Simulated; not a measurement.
The system is GdP.

```
Gd P
1.0
     0.00000    2.86994    2.86994
     2.86994    0.00000    2.86994
     2.86994    2.86994    0.00000
Gd P
1 1
Cartesian
  0.0000 0.0000 0.0000
  2.8699 2.8699 2.8699
```

The cell comes from a database or a generator and needn't be the stable form of this composition.

```yaml
Program: an electronic-structure code
Task: relaxation of cell and atoms
Functional: LDA
Potentials_or_basis: built-in PAW
Cutoff: "420 eV (not typed: the program's choice for these potentials)"
k_mesh: 8 × 8 × 8
Occupations: fermi-dirac, width 0.05 eV
Spin: collinear spin, ferromagnetic start
Starting_moments: "[7.0, 0.0] μB"
```

At the start: volume 23.64 Å³/atom.

Task: How do energy, volume and symmetry change on relaxing?

Result: It ends after 5 steps and the volume is 21.98 Å³/atom (-7.0 %); space group Fm-3m (No. 225, to 0.05 Å); moment 6.97 μB per cell.

Step by step:
| step | energy change (eV) | largest force (eV/Å) | volume (Å³) |
| --- | --- | --- | --- |
| 1 | 0.0000 | 0.0000 | 47.28 |
| 2 | -0.0629 | 0.0000 | 44.29 |
| 3 | -0.0637 | 0.0000 | 43.93 |
| 4 | -0.0637 | 0.0000 | 43.96 |
| 5 | -0.0630 | 0.0000 | 43.96 |

Final structure:
```xyz
2
Lattice="0.0000 2.8013 2.8013 2.8013 0.0000 2.8013 2.8013 2.8013 0.0000" Properties=species:S:1:pos:R:3 pbc="T T T"
Gd    0.0000    0.0000    0.0000
P     2.8013    2.8013    2.8013
```

Caveat: the plane-wave basis is chosen anew once the cell has moved, so the energies of steps on either side of that aren't comparable; a cell with one magnetic atom can't hold antiferromagnetic order, which such compounds often take; without U or exact exchange the f levels are misplaced, which can shift volumes; the PAW data sets come from PBE, with cores solved anew for the run's functional, which leaves a small shift of forces and pressure.

The LDA cell relaxation behind this (2 atoms in its input) needed 11 s of wall time on 2 threads of Intel Xeon Platinum 8259CL (Skylake/Cascade Lake), with a peak memory of 0.42 GiB. The command was `dft run input.yaml --threads 2 --pin off --max-ram 5632MiB --backend cpu --events-out ev --progress --plain --runs-dir out`. The host was shared, and the program was a development build.
